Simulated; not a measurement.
Input and command of a calculation (plane waves; scalar-relativistic PAW potentials unless the input names others):

```yaml
crystal:
  lattice:
    - [2.6804938296, 1.5475838341, 6.0704639943]
    - [-2.6804938296, 1.5475838341, 6.0704639943]
    - [0.0, -3.0951676681, 6.0704639943]
  atoms:
    - { symbol: K, position: [0.644, 0.644, 0.644] }
    - { symbol: K, position: [0.356, 0.356, 0.356] }
    - { symbol: Sb, position: [0.839, 0.839, 0.839] }
    - { symbol: Sb, position: [0.161, 0.161, 0.161] }
    - { symbol: O, position: [0.77, 0.09, 0.48] }
    - { symbol: O, position: [0.09, 0.48, 0.77] }
    - { symbol: O, position: [0.48, 0.77, 0.09] }
    - { symbol: O, position: [0.23, 0.91, 0.52] }
    - { symbol: O, position: [0.91, 0.52, 0.23] }
    - { symbol: O, position: [0.52, 0.23, 0.91] }
basis:
  ecutwfc: 500
kpoints:
  mp_grid: { grid: [6, 6, 6] }
hamiltonian:
  xc: r2scan
  hubbard: { sites: [{ species: O, l: f, u_eff: 4.0 }] }
scf:
  occupations: { method: gaussian, width: 0.02 }
  max_iter: 80
output:
  forces: true
  eigenvalues: true
  stress: true
```

```bash
dft run input.yaml --threads 2 --pin off --max-ram 3584MiB --backend cpu --events-out ev --progress --plain --runs-dir out
```

**Question.** What will the program do with this input?

**Answer.** The program refuses it, because of a U on a shell that isn't there (hamiltonian.hubbard: not typed → {"sites": [{"species": "O", "l": "f", "u_eff": 4.0}]}). Without that key it is accepted.

Abridged log:
```
Error: inconsistent input (hamiltonian.hubbard.sites[].l, hamiltonian.hubbard.sites[].shell): the file of O doesn't list 4f, and it can't be added: PBE doesn't bind the shell 4f of the free atom, whose level lies at +1.15 eV. Type an atom or ion with it (hamiltonian.pseudopotentials.projection_atoms), take another file or name another shell
```

Cost: 1 run of about 0.0078 core-minutes, on Arm Neoverse N1 (shared hosts).